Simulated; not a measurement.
# Field gradients of KAlH₄ from run to run

Cell of run 1: a computed structure from the Materials Project (it need not be an observed phase), atoms as given.

```cif
data_KAlH4
_symmetry_space_group_name_H-M 'Pnma'
_symmetry_Int_Tables_number 62
_cell_length_a 8.7681
_cell_length_b 5.7201
_cell_length_c 7.2713
_cell_angle_alpha 90.000
_cell_angle_beta 90.000
_cell_angle_gamma 90.000
loop_
_atom_site_label
_atom_site_type_symbol
_atom_site_symmetry_multiplicity
_atom_site_Wyckoff_symbol
_atom_site_fract_x
_atom_site_fract_y
_atom_site_fract_z
K K 4 c 0.8235 0.7500 0.8346
Al Al 4 c 0.5688 0.2500 0.8206
H9 H 8 d 0.9221 0.9794 0.1892
H17 H 4 c 0.7159 0.2500 0.9557
H21 H 4 c 0.0900 0.7500 0.4340
```

One atom of each set is listed.

Relaxed positions (PBE, cell held):

K (0.8242, 0.7500, 0.8352)
Al (0.5703, 0.2500, 0.8206)
H9 (0.9201, 0.9799, 0.1876)
H17 (0.7178, 0.2500, 0.9570)
H21 (0.0900, 0.7500, 0.4333)

All runs are DFT with the program (plane waves and PAW, scalar-relativistic unless spin–orbit coupling is named, Γ-centred meshes, Fermi–Dirac smearing where given) in this cell.

Run 1: PBE, atoms as given; 420 eV, 3×5×4 k-points, smearing 0.02 eV.
Run 2: PBE, atoms relaxed; 420 eV, 3×5×4 k-points, smearing 0.02 eV.
Run 3: r2SCAN, at the relaxed atoms; 500 eV, 3×5×4 k-points, smearing 0.02 eV.
Run 4: LDA, at the relaxed atoms; 420 eV, 3×5×4 k-points, smearing 0.02 eV.

| run | K V_zz (η) | Al V_zz (η) | H9 V_zz (η) | H21 V_zz (η) |
| --- | --- | --- | --- | --- |
| 1 | -0.62 (0.56) | -0.35 (0.48) | 0.89 (0.04) | 1.02 (0.00) |
| 2 | ? | ? | ? | ? |
| 3 | -0.68 (0.62) | -0.36 (0.65) | 0.85 (0.04) | 0.99 (0.00) |
| 4 | -0.54 (0.62) | -0.38 (0.64) | 0.84 (0.04) | 0.98 (0.00) |

V_zz in 10²¹ V/m²; 4 of the 5 sets of like atoms are followed.

Task: Estimate the row of run 2.

Result: K: -0.60 (0.64); Al: -0.38 (0.66); H9: 0.85 (0.04); H21: 0.99 (0.00). It lies nearest to run 4, from whose tensors on these sites it differs by 0.06 at most (largest principal value of the difference, on K). Taken one at a time, the functional (between the two that differ most) moves the tensors on these sites by up to 0.14 (largest principal value of the change, on K), the positions of the atoms (as given or relaxed) by 0.06 (K).

With these PAW files V_zz is typically within 2 to 3 % of all-electron values, but misses above 10 % occur on Al.

Time and hardware: 4 timed runs behind this (inputs of 24 atoms) took 5.1 to 28 s of wall time each, on 1 to 4 threads of Arm Neoverse V2 or Intel Xeon Platinum 8488C (Sapphire Rapids). Launch command of the longest: `dft run input.yaml --threads 1 --pin off --max-ram 2560MiB --backend cpu --events-out ev --progress --plain --runs-dir out`. The hosts were shared with other jobs. The program was a development build.
